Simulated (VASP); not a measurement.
# FeBiO3 (R3c) in VASP: relaxation of cell and atoms with r2SCAN

Aim: the relaxation of cell and atoms of FeBiO3 with r2SCAN.

All numbers are computed with VASP 6.6.1; they aren't measurements. Logs are shortened: lines on timing, memory, paths and dates and some standing lists are left out, and cuts for length are marked.

### Step 1. The cell of the first run

Symmetry: R3c, No. 161, trigonal system. The conventional cell has a = 5.588 Å, b = 5.588 Å, c = 13.867 Å, α = 90.00°, β = 90.00°, γ = 120.00°. Within 2.6 Å of Fe (site symmetry 3) lie 6 O at 1.94 to 2.12 Å. Within 3.6 Å of Bi (site symmetry 3) lie 12 O at 2.31 to 3.40 Å and 7 Fe at 3.07 to 3.58 Å. Within 2.6 Å of O (site symmetry 1) lie 2 Fe at 1.94 to 2.12 Å and 2 Bi at 2.31 to 2.52 Å.

### Step 2. Relaxation of cell and atoms, r2SCAN, collinear spin, antiferromagnetic start

POSCAR

```
FeBiO3
1.0
    2.7938000000      1.6130011821      4.6223333333
   -2.7938000000      1.6130011821      4.6223333333
    0.0000000000     -3.2260023641      4.6223333333
Fe Bi O
2 2 6
Direct
    0.2212000000      0.2212000000      0.2212000000
    0.7212000000      0.7212000000      0.7212000000
    0.0000000000      0.0000000000      0.0000000000
    0.5000000000      0.5000000000      0.5000000000
    0.3973000000      0.5233000000      0.9423000000
    0.9423000000      0.3973000000      0.5233000000
    0.5233000000      0.9423000000      0.3973000000
    0.4423000000      0.0233000000      0.8973000000
    0.0233000000      0.8973000000      0.4423000000
    0.8973000000      0.4423000000      0.0233000000
```

INCAR.step1

```
ALGO = Normal
EDIFF = 1E-4
ENCUT = 600
GGA = PE
ISMEAR = 0
ISPIN = 2
KPAR = 8
LASPH = True
LCHARG = False
LMAXMIX = 4
LREAL = False
LWAVE = True
MAGMOM = 4 -4 0 0 0 0 0 0 0 0
NELM = 150
PREC = Accurate
SIGMA = 0.02
```

INCAR.step2

```
ALGO = Normal
EDIFF = 1E-6
EDIFFG = -0.005
ENCUT = 600
IBRION = 2
ISIF = 3
ISMEAR = 0
ISPIN = 2
ISTART = 1
KPAR = 8
LASPH = True
LCHARG = False
LMAXMIX = 4
LMIXTAU = True
LORBIT = 11
LREAL = False
LWAVE = False
MAGMOM = 4 -4 0 0 0 0 0 0 0 0
METAGGA = R2SCAN
NELM = 150
NSW = 80
PREC = Accurate
SIGMA = 0.02
```

KPOINTS

```
k-points
0
Gamma
  6 6 6
```

Potentials or basis: VASP PAW PBE potentials, release 64 (Fe, Bi_d, O).

On the command line:

```console
cat potpaw_PBE.64/Fe/POTCAR potpaw_PBE.64/Bi_d/POTCAR potpaw_PBE.64/O/POTCAR > POTCAR
cp INCAR.step1 INCAR
mpirun -np 8 vasp_std > vasp.out
cp INCAR.step2 INCAR
mpirun -np 8 vasp_std > vasp.out
```

OUTCAR:

```text
EDIFF = 1E-6
   EDIFFG = -0.005
   ENCUT = 600
   IBRION = 2
   ISIF = 3
   ISMEAR = 0
   ISPIN = 2
   ISTART = 1
   LASPH = True
   LORBIT = 11
   LREAL = False
   METAGGA = R2SCAN
   NELM = 150
   NSW = 80
   PREC = Accurate

 ion  position               nearest neighbor table
   1  0.221  0.221  0.221-   6 1.94   7 1.94   5 1.94   8 2.12  10 2.12   9 2.12   3 3.07   4 3.31
                             4 3.31   4 3.31
   2  0.721  0.721  0.721-  10 1.94   8 1.94   9 1.94   7 2.12   6 2.12   5 2.12   4 3.07   3 3.31
                             3 3.31   3 3.31
   3  0.000  0.000  0.000-   9 2.31  10 2.31   8 2.31   5 2.52   6 2.52   7 2.52   1 3.07   2 3.31
                             2 3.31   2 3.31
   4  0.500  0.500  0.500-   5 2.31   6 2.31   7 2.31   9 2.52  10 2.52   8 2.52   2 3.07   1 3.31
                             1 3.31   1 3.31
   5  0.397  0.523  0.942-   1 1.94   2 2.12   4 2.31   3 2.52
   6  0.942  0.397  0.523-   1 1.94   2 2.12   4 2.31   3 2.52
   7  0.523  0.942  0.397-   1 1.94   2 2.12   4 2.31   3 2.52
   8  0.442  0.023  0.897-   2 1.94   1 2.12   3 2.31   4 2.52
   9  0.023  0.897  0.442-   2 1.94   1 2.12   3 2.31   4 2.52
  10  0.897  0.442  0.023-   2 1.94   1 2.12   3 2.31   4 2.52

  LATTYP: Found a trigonal (rhomboedric) cell.
 ALAT       =     5.6367594146
 COS(alpha) =     0.5086831894

  Lattice vectors:

 A1 = (   2.7938000000,   1.6130011821,   4.6223333333)
 A2 = (  -2.7938000000,   1.6130011821,   4.6223333333)
 A3 = (   0.0000000000,  -3.2260023641,   4.6223333333)

Analysis of symmetry for initial positions (statically):
=====================================================================
 Subroutine PRICEL returns:
 Original cell was already a primitive cell.

 Routine SETGRP: Setting up the symmetry group for a
 trigonal (rhombohedral) supercell.

 Subroutine GETGRP returns: Found  6 space group operations
 (whereof  3 operations were pure point group operations)
 out of a pool of 12 trial point group operations.

The static configuration has the point symmetry C_3 .
 The point group associated with its full space group is C_3v.

Analysis of symmetry for dynamics (positions and initial velocities):
=====================================================================
 Subroutine PRICEL returns:
 Original cell was already a primitive cell.

 Routine SETGRP: Setting up the symmetry group for a
 trigonal (rhombohedral) supercell.

 Subroutine GETGRP returns: Found  6 space group operations
 (whereof  3 operations were pure point group operations)
 out of a pool of 12 trial point group operations.

The dynamic configuration has the point symmetry C_3 .
 The point group associated with its full space group is C_3v.

Analysis of structural, dynamic, and magnetic symmetry:
=====================================================================
 Subroutine PRICEL returns:
 Original cell was already a primitive cell.

 Routine SETGRP: Setting up the symmetry group for a
 trigonal (rhombohedral) supercell.

 Subroutine GETGRP returns: Found  6 space group operations
 (whereof  3 operations were pure point group operations)
 out of a pool of 12 trial point group operations.

The overall configuration has the point symmetry C_3 .
 The point group associated with its full space group is C_3v.

 Subroutine INISYM returns: Found  6 space group operations
 (whereof  3 operations are pure point group operations),
 and found     1 'primitive' translations

----------------------------------------------------------------------------------------

                                     Primitive cell

  volume of cell :     124.9806

  direct lattice vectors                    reciprocal lattice vectors
     2.793800000  1.613001182  4.622333333     0.178967714  0.103327058  0.072113651
    -2.793800000  1.613001182  4.622333333    -0.178967714  0.103327058  0.072113651
     0.000000000 -3.226002364  4.622333333     0.000000000 -0.206654116  0.072113651

  length of vectors
     5.636759415  5.636759415  5.636759415     0.218875084  0.218875084  0.218875084

  position of ions in fractional coordinates (direct lattice)
[... 78 lines left out ...]
   number of dos      NEDOS =    301   number of ions     NIONS =     10
   total plane-waves  NPLWV = 110592
   dimension x,y,z NGX =    48 NGY =   48 NGZ =   48
   dimension x,y,z NGXF=    96 NGYF=   96 NGZF=   96
   ions per type =               2   2   6
   NGX,Y,Z   is equivalent  to a cutoff of  14.16, 14.16, 14.16 a.u.
   NGXF,Y,Z  is equivalent  to a cutoff of  28.31, 28.31, 28.31 a.u.
 SYSTEM =  unknown system
   PREC   = accura    normal or accurate (medium, high low for compatibility)
   ISTART =      1    job   : 0-new  1-cont  2-samecut
   ICHARG =      0    charge: 1-file 2-atom 10-const
   ISPIN  =      2    spin polarized calculation?
   LNONCOLLINEAR =      F non collinear calculations
   LSORBIT =      F    spin-orbit coupling
   LASPH  =      T    aspherical Exc in radial PAW
   ENCUT  =  600.0 eV  44.10 Ry    6.64 a.u.  11.26 11.26 11.26*2*pi/ulx,y,z
   NELM   =    150;   NELMIN=  2; NELMDL=  0     # of ELM steps
   EDIFF  = 0.1E-05   stopping-criterion for ELM
   LREAL  =      F    real-space projection
   EDIFFG = -.5E-02   stopping-criterion for IOM
   NSW    =     80    number of steps for IOM
   IBRION =      2    ionic relax: 0-MD 1-quasi-New 2-CG
   NFREE  =      1    steps in history (QN), initial steepest desc. (CG)
   ISIF   =      3    stress and relaxation
   ISYM   =      2    0-nonsym 1-usesym 2-fastsym
   POTIM  = 0.5000    time-step for ionic-motion
   TEBEG  =    0.0;   TEEND  =   0.0 temperature during run
   PSTRESS=    0.0 pullay stress
   NELECT =      82.0000    total number of electrons
   NUPDOWN=      -1.0000    fix difference up-down
   EMIN   =  10.00;   EMAX   =-10.00  energy-range for DOS
   EFERMI =   0.00;   METHOD = LEGACY
   ISMEAR =     0;   SIGMA  =   0.02  broadening in eV -4-tet -1-fermi 0-gaus
   EFERMI_NEDOS =   21; number of points for ismear=-14 and -15
   IALGO  =     38    algorithm
   IMIX   =      4    mixing-type and parameters
     AMIX     =   0.40;   BMIX     =  1.00
     AMIX_MAG =   1.60;   BMIX_MAG =  1.00
  volume/ion in A,a.u.               =      12.50        84.34
  Fermi-wavevector in a.u.,A,eV,Ry     =   1.422543  2.688216 27.533123  2.023627
  Thomas-Fermi vector in A             =   2.543235
   LORBIT       =     11    0 simple, 1 ext, 2 COOP (PROOUT), +10 PAW based schemes
   METAGGA = R2SCAN    functional components
   LHFCALC =     F    Hartree Fock is set to
   AEXX    =    0.0000 exact exchange contribution
   IVDW    =     0    specifies the selected vdW correction
   LEPSILON=     F    determine dielectric tensor
   LRPA    =     F    only Hartree local field effects (RPA)
 conjugate gradient relaxation of ions
 spin polarized calculation
 Gauss-broadening in eV      SIGMA  =   0.02
  energy-cutoff  :      600.00
  volume of cell :      124.98
 maximum number of plane-waves:      4194
 NGX is ok and might be reduce to    48
   NGX = 23   NGY = 23   NGZ = 23

--------------------------------------- Ionic step        1  -------------------------------------------

 number of electron      81.9999996 magnetization       0.0000000

 number of electron      81.9999996 magnetization      -0.0000000

 Free energy of the ion-electron system (eV)
  ---------------------------------------------------
  ext. energy  EPLUGINS =         0.00000000
  ---------------------------------------------------
  free energy    TOTEN  =      -196.35300886 eV

  energy without entropy =     -196.35300886  energy(sigma->0) =     -196.35300886

------------------------ aborting loop because EDIFF is reached ----------------------------------------

  FORCE on cell =-STRESS in cart. coord.  units (eV):
  Direction    XX          YY          ZZ          XY          YZ          ZX
  --------------------------------------------------------------------------------------
  -------------------------------------------------------------------------------------
  Total       -1.6412927     -1.6412927     -0.9297422      0.0000000     -0.0000000      0.0000000
  in kB      -21.0404051    -21.0404051    -11.9187477      0.0000000     -0.0000000      0.0000000
  external PRESSURE =     -17.9998527 kB  Pullay stress =       0.0000000 kB
[... 117 lines left out ...]
  FREE ENERGIE OF THE ION-ELECTRON SYSTEM (eV)
  ---------------------------------------------------
  free  energy   TOTEN  =      -196.3876709624 eV

  energy  without entropy=     -196.3876709624  energy(sigma->0) =     -196.38767096

[... ionic steps 4 to 18 ...]

--------------------------------------- Ionic step       19  -------------------------------------------

 number of electron      82.0000003 magnetization      -0.0000000

 number of electron      82.0000003 magnetization       0.0000000
[... 89 lines left out ...]
 number of electron      82.0000003 magnetization      -0.0000000

 number of electron      82.0000003 magnetization       0.0000000

 Free energy of the ion-electron system (eV)
  ---------------------------------------------------
  ext. energy  EPLUGINS =         0.00000000
  ---------------------------------------------------
  free energy    TOTEN  =      -196.40703542 eV

  energy without entropy =     -196.40703542  energy(sigma->0) =     -196.40703542

 E-fermi :   5.6779     XC(G=0): -12.0321

 val. band max:        5.5030232038   @ k =   0.3333   0.1667   0.0000
 cond. band min:       7.3747128123   @ k =   0.5000   0.5000   0.5000
 fundamental gap:      1.8716896085
 Fermi energy:         5.6778527933

 spin component 1

 k-point     1 :       0.0000    0.0000    0.0000
  band No.  band energies     occupation
      1     -17.5095      1.00000
      2     -17.5095      1.00000
      3     -17.3865      1.00000
      4     -17.3865      1.00000
      5     -17.3717      1.00000
      6     -17.3404      1.00000
[... 1237 lines left out ...]
     48      10.0163      0.00000
     49      10.7950      0.00000

 [... further k-points ...]

 spin component 2

 k-point     1 :       0.0000    0.0000    0.0000
  band No.  band energies     occupation
      1     -17.5095      1.00000
      2     -17.5095      1.00000
      3     -17.3865      1.00000
      4     -17.3865      1.00000
      5     -17.3717      1.00000
      6     -17.3404      1.00000
[... 1276 lines left out ...]
  FREE ENERGIE OF THE ION-ELECTRON SYSTEM (eV)
  ---------------------------------------------------
  free  energy   TOTEN  =      -196.4070354208 eV

  energy  without entropy=     -196.4070354208  energy(sigma->0) =     -196.40703542

 reached required accuracy - stopping structural energy minimisation

 total charge

# of ion       s       p       d       tot
------------------------------------------
    1        0.369   0.546   5.853   6.769
    2        0.369   0.546   5.853   6.769
    3        1.619   0.829  10.020  12.468
    4        1.619   0.829  10.020  12.468
    5        1.573   3.455   0.000   5.029
    6        1.573   3.455   0.000   5.029
    7        1.573   3.455   0.000   5.029
    8        1.573   3.455   0.000   5.029
    9        1.573   3.455   0.000   5.029
   10        1.573   3.455   0.000   5.029
--------------------------------------------------
tot         13.416  23.483  31.746  68.646

 magnetization (x)

# of ion       s       p       d       tot
------------------------------------------
    1        0.011   0.011   3.933   3.955
    2       -0.011  -0.011  -3.933  -3.955
    3        0.001  -0.005   0.000  -0.003
    4       -0.001   0.005  -0.000   0.003
    5        0.002   0.065   0.000   0.067
    6        0.002   0.065   0.000   0.067
    7        0.002   0.065   0.000   0.067
    8       -0.002  -0.065   0.000  -0.067
    9       -0.002  -0.065   0.000  -0.067
   10       -0.002  -0.065   0.000  -0.067
--------------------------------------------------
tot          0.000   0.000   0.000   0.000
```

Run time: 58 min. Hardware: 8 MPI ranks of Intel Xeon Platinum 8259CL at 2.50GHz (Skylake/Cascade Lake), shared host; peak memory 0.78 GiB.

Results:

| Property | Result |
| --- | --- |
| Free energy | -196.4070 eV |
| Relaxed volume | 12.40 Å³/atom |
| Relaxed cell | a = 5.621 Å, b = 5.621 Å, c = 5.621 Å, α = 59.43°, β = 59.43°, γ = 59.43° |
| Space group after relaxing (to 0.1 Å) | R3c (No. 161) |
| Energy gained by relaxing | 5.4 meV/atom |
| Ionic steps | 21 |
| Pressure after relaxing | 0.0 GPa |
| Largest force after relaxing | 0.004 eV/Å |
| Band gap on the k mesh | 1.87 eV (least direct gap 1.91 eV) |
| Net moment | 0.00 μB per cell |
| Site moments | Fe +3.96, -3.96; Bi -0.00, +0.00; O +0.07, -0.07 (each value once) μB |
| Valence electrons inside the program's atomic spheres | Fe 6.77; Bi 12.47; O 5.03 |

Forces on the atoms (eV/Å):
```
Fe   0.000  0.000  0.001
Fe   0.000  0.000  0.001
Bi   0.000  0.000 -0.002
Bi   0.000  0.000 -0.002
O    0.001  0.004  0.000
O   -0.003 -0.001  0.000
O    0.003 -0.002  0.000
O   -0.003 -0.002  0.000
O   -0.001  0.004  0.000
O    0.003 -0.001  0.000
```

Step by step:
```tsv
step	energy change (eV)	largest force (eV/Å)	pressure (GPa)	volume (Å³)
1	0.0000	0.4181	-1.80	124.98
2	-0.0319	0.1648	2.36	122.46
3	-0.0347	0.1773	1.40	123.00
4	-0.0490	0.1222	0.03	124.05
5	-0.0491	0.1213	-0.01	124.10
6	-0.0517	0.0474	-0.11	124.20
7	-0.0524	0.0361	-0.16	124.31
8	-0.0528	0.0347	0.21	124.08
9	-0.0528	0.0323	0.20	124.09
10	-0.0532	0.0338	0.07	124.14
11	-0.0534	0.0339	-0.05	124.19
12	-0.0533	0.0431	-0.27	124.30
13	-0.0535	0.0337	-0.10	124.23
14	-0.0538	0.0220	-0.09	124.16
15	-0.0540	0.0024	-0.05	124.03
16	-0.0540	0.0036	-0.03	124.04
17	-0.0540	0.0075	-0.01	124.05
18	-0.0540	0.0027	-0.02	124.03
19	-0.0540	0.0050	-0.04	123.99
20	-0.0540	0.0073	0.07	123.89
21	-0.0540	0.0036	0.01	123.97
```

Final structure:
```xyz
10
Lattice="2.7864 1.6087 4.6094 -2.7864 1.6087 4.6094 0.0000 -3.2174 4.6094" Properties=species:S:1:pos:R:3 pbc="T T T"
Fe    0.0000    0.0000    3.0862
Fe    0.0000    0.0000   10.0003
Bi    0.0000    0.0000    0.0010
Bi    0.0000    0.0000    6.9151
O    -0.3799   -1.5248    8.5774
O     1.5105    0.4335    8.5774
O    -1.1306    1.0914    8.5774
O     1.1306   -2.1260    6.2727
O    -2.4065    0.0839    6.2727
O     1.2759    2.0422    6.2727
```

Levels at points of the mesh, in eV from the valence-band top:
Spin up:
```tsv
k point	band 39	band 40	band 41	band 42	band 43	band 44
(0.00, 0.00, 0.00)	-0.68	-0.53	-0.53	2.00	2.00	2.00
(0.50, 0.00, 0.00)	-0.73	-0.28	-0.08	2.02	2.08	2.28
(0.50, 0.50, 0.00)	-0.81	-0.58	-0.37	1.99	2.18	2.26
(0.50, 0.50, 0.50)	-0.25	-0.04	-0.04	1.87	2.10	2.10
```
Spin down:
| k point | band 37 | band 38 | band 39 | band 40 | band 41 | band 42 | band 43 | band 44 | band 45 | band 46 |
| --- | --- | --- | --- | --- | --- | --- | --- | --- | --- | --- |
| (0.00, 0.00, 0.00) | -1.19 | -1.11 | -0.68 | -0.53 | -0.53 | 2.00 | 2.00 | 2.00 | 3.77 | 3.77 |
| (0.50, 0.00, 0.00) | -1.59 | -0.94 | -0.73 | -0.28 | -0.08 | 2.02 | 2.08 | 2.28 | 3.29 | 3.41 |
| (0.50, 0.50, 0.00) | -1.44 | -1.02 | -0.81 | -0.58 | -0.37 | 1.99 | 2.18 | 2.26 | 2.74 | 3.65 |
| (0.50, 0.50, 0.50) | -1.88 | -0.72 | -0.25 | -0.04 | -0.04 | 1.87 | 2.10 | 2.10 | 3.45 | 3.45 |

Caveat: the PAW data sets were made with another functional, which shifts forces and pressure a little; spin-orbit coupling is left out, which moves the levels of the heavy elements. A k mesh can miss the band edges.
